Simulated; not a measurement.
# WO3: single point with PBE

Crystal: WO3.

```
CELL_PARAMETERS angstrom
3.80620 0.00000 0.00000
0.00000 3.80620 0.00000
0.00000 0.00000 3.80620
ATOMIC_POSITIONS crystal
W 0.00000 0.00000 0.00000
O 0.50000 0.00000 0.00000
O 0.00000 0.50000 0.00000
O 0.00000 0.00000 0.50000
```

The cell comes from a database or a generator and needn't be the stable form of this composition.

| Quantity | Value |
| --- | --- |
| Program | unnamed code |
| Task | single point |
| Functional | PBE |
| Potentials or basis | built-in PAW |
| Cutoff | 420 eV (not typed: the program's choice for these potentials) |
| k mesh | 7 × 7 × 7 |
| Occupations | gaussian, width 0.022 eV |
| Spin | no spin polarisation |

```yaml
Pressure: 3.8 GPa
Band_gap_on_the_k_mesh: 0.71 eV, indirect (least direct gap 1.68 eV)
```

Levels at points of the mesh, in eV from the valence-band top:
| k point | band 14 | band 15 | band 16 | band 17 | band 18 | band 19 |
| --- | --- | --- | --- | --- | --- | --- |
| (0.00, 0.00, 0.00) | -0.97 | -0.97 | -0.97 | 0.71 | 0.71 | 0.71 |

Wall time 1.8 s on 2 threads of Intel(R) Xeon(R) Processor @ 2.50GHz (Skylake/Cascade Lake), with other jobs on the host, peak memory 0.33 GiB.

Caveat: odd divisions of the mesh miss points on the zone boundary, where band edges often lie, so the gap on the mesh can be too wide; the pressure holds a Pulay correction of +0.6 GPa for the finite cutoff; spin-orbit coupling is left out, which moves the levels of the heavy elements. A k mesh can miss the band edges.
